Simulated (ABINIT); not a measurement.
Sn2Ir in ABINIT: the effect of functional

Sn2Ir:

```xyz
3
Lattice="0.0000 3.1690 3.1690 3.1690 0.0000 3.1690 3.1690 3.1690 0.0000" Properties=species:S:1:pos:R:3 pbc="T T T"
Ir    0.0000    0.0000    0.0000
Sn    4.7535    4.7535    4.7535
Sn    1.5845    1.5845    1.5845
```

Alike in all runs:

- Program: ABINIT 10.8.3 (patched build)
- Task: band structure
- Potentials or basis: JTH PAW PBE v2.0
- Cutoff: 707 eV
- k mesh: 7 × 7 × 7
- Occupations: fermi-dirac, width 0.05 eV
- Spin: no spin polarisation

Question: One run gave: pressure -1.9 GPa. Which functional did it use?
A. LDA
B. r2SCAN
C. PBEsol
D. SCAN
E. BLYP

Answer: D.

```csv
functional,pressure (GPa)
LDA,-2.7
PBEsol,-0.1
BLYP,12.4
AM05,-0.7
r2SCAN,1.4
SCAN,-1.9
```

Caveats: the PAW data sets were made with another functional, which shifts forces and pressure a little.

Run times: 6 timed runs behind this (inputs of 3 atoms) took 4.2 to 12 min of wall time each (median 4.4 min), on one thread of Arm Neoverse V2. The hosts were shared, so the times are rough.
